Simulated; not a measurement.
**Field gradients at the nuclei in SiO2**

The cell is an entry of the Crystallography Open Database (COD; perhaps a calculated or model structure), its atoms then relaxed with PBE in this cell.

```
Si O
1.0
     7.09000    0.00000    0.00000
     0.00000    7.22000    0.00000
     0.00000    0.00000    7.30000
Si O
8 16
Direct
  0.50014 0.49964 0.46047
  0.99986 0.50036 0.96047
  0.49986 0.99964 0.03953
  0.00014 0.00036 0.53953
  0.70823 0.75035 0.74955
  0.79177 0.24965 0.24955
  0.29177 0.25035 0.75045
  0.20823 0.74965 0.25045
  0.57682 0.67010 0.58529
  0.92318 0.32990 0.08529
  0.42318 0.17010 0.91471
  0.07682 0.82990 0.41471
  0.16572 0.08022 0.67152
  0.33428 0.91978 0.17152
  0.83428 0.58022 0.82848
  0.66572 0.41978 0.32848
  0.07563 0.66999 0.08678
  0.42437 0.33001 0.58678
  0.92437 0.16999 0.41322
  0.57563 0.83001 0.91322
  0.66630 0.07890 0.17097
  0.83370 0.92110 0.67097
  0.33370 0.57890 0.32903
  0.16630 0.42110 0.82903
```

Atom numbers follow the list; atoms alike are taken as one site, whose name carries the number of the first.

Method: Kohn–Sham DFT, PBE, plane waves and PAW, scalar-relativistic, 420 eV cutoff, Γ-centred 3×3×3 k-points, Fermi–Dirac smearing 0.02 eV.

Conventions: |V_zz| ≥ |V_yy| ≥ |V_xx|, η = (V_xx − V_yy)/V_zz, C_Q = eQV_zz/h. ν_Q = 3|C_Q|/[2I(2I − 1)].

17O: I = 5/2, Q = -25.58 mb. Q values from Pyykkö, Mol. Phys. 116, 1328 (2018).

```csv
site,atoms (order as listed),first shell,C_Q (MHz),η,ν_Q (MHz)
O9,"9, 10, 11, 12, 17, 18, …","2 Si at 1.62–1.63 Å, angle 151°",-6.22,0.09,0.933
O13,"13, 14, 15, 16","2 Si at 1.62 Å, angle 151°",-6.22,0.12,0.932
O21,"21, 22, 23, 24","2 Si at 1.62–1.63 Å, angle 151°",-6.21,0.12,0.932
```

At O9, O13 and O21 V_zz runs parallel to the line that joins its two neighbours (within 2°) in each case.

Si has no stable isotope with a ground-state quadrupole moment in the table, so these sites are left out.

The database positions were far from equilibrium, so the relaxed structure may not be the compound's real one.

A run of the calculation behind this (24 atoms in its input) took 2.5 min of wall time on one thread of Intel Xeon 6975P-C (Granite Rapids). Launch command: `dft run input.yaml --threads 1 --pin off --max-ram 3072MiB --backend cpu --events-out ev --progress --plain --runs-dir out`. The host was shared, and the program was a development build.
